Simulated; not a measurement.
A crystal relaxed with r2SCAN+rVV10 has space group I4_1/a:1 (No. 88) and a = 4.542 Å, c = 10.200 Å.

```
atom  site       x       y       z
  Li    4b  0.5000  0.0000  0.2500
  Xx    4a  0.0000  0.5000  0.2500
   H   16f  0.1750  0.2464  0.3329
```

r2SCAN gives an indirect gap of 4.511 eV, from Γ to Γ–M (0.28 of the way from Γ); the least direct gap is 4.514 eV at Γ–M (0.25 of the way from Γ). Least and direct gap differ so little that the kind isn't settled. With HSE06 the valence top lies at Γ and the conduction bottom at Γ–M (0.28 of the way from Γ), 5.026 eV higher; the smallest vertical gap, at Γ–M (0.28 of the way from Γ), is 5.029 eV. Least and direct gap differ so little that the kind isn't settled. Meshes: r2SCAN 8×8×8, HSE06 4×4×4. r2SCAN's ε∞ is 3.7 along x and y, 4.0 along z.

Problem. Which element is Xx?
A. In
B. B
C. Al
D. Tl

Solution. C. Xx is Al: LiAlH₄ (I4_1/a) from a database structure. Li has 8 H at 2.04–2.19 Å; Al has 4 H at 1.64 Å; H has 1 Al at 1.64 Å and 2 Li at 2.04–2.19 Å.

No spin polarisation and no zero-point or thermal motion.

Where an edge lies off the special points, it is a point of the mesh or the k point where a search put PBE's edge or least direct gap, reused for the other functionals, whose own edges may lie a little apart.

The meshes of the hybrids are coarse, so their gaps aren't converged to the digits shown.

For a response run the program warns that the ground state's bands aren't all converged, so ε∞ carries an extra error.

Run times: 7 timed runs behind this (inputs of 12 atoms) needed 9.3 to 83 s of wall time each (median 26 s), on one NVIDIA H100 GPU, with 2 threads of AMD EPYC 7R13 (Zen 3). Among them: PBE band structure, 9.3 s; r2SCAN single point, 11 s; r2SCAN+rVV10 relaxation, 23 s; HSE06 single point, 37 s. This isn't a like-for-like benchmark. The hosts were shared with other jobs. The program was a development build.
